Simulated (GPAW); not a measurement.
Runs of GPAW 26.7.0 on Al. The structure is cubic, space group Fm-3m (No. 225). Conventional cell: a = 4.050 Å, b = 4.050 Å, c = 4.050 Å, α = 90.00°, β = 90.00°, γ = 90.00°. Al (site symmetry m-3m) is surrounded by 12 Al at 2.86 Å. 

| level | gap on the mesh (eV) | pressure (GPa) | relaxed volume (Å³/atom) |
| --- | --- | --- | --- |
| PBEsol+D3(BJ) | none | 0.0 | 15.63 |
| PBEsol+D3 | none | 0.1 | (b) |
| PBEsol+D4 | none | 0.1 | (a) |
| PBEsol | none | 0.0 | 16.23 |
| PBEsol+D3(BJ)+ATM | none | 0.0 | 15.69 |

Alike in all rows: task relaxation of cell and atoms; potentials or basis PAW data sets generated in the run's folder for this functional, pw; no spin polarisation; cell relaxed; k mesh 11 × 11 × 11; cutoff (eV) 600; smearing fermi-dirac 0.05 eV.

Task: Estimate the missing entries.

Result: (a) 15.85; (b) 15.90.

Caveats: the real-space grid changes only in steps as the cell moves; pairwise dispersion overbinds metals, which lowers pressure and volume (some runs).

A gap of «none» marks a metal or a gap under the smearing width.

Timing: 5 timed runs behind this took 19 to 23 s of wall time each (median 20 s), on one thread of Arm Neoverse V1. Among them: PBEsol+D3 cell relaxation, 19 s; PBEsol+D3(BJ) cell relaxation, 22 s. The times give a sense of scale, and aren't a controlled comparison. The hosts were shared, so the times are rough.
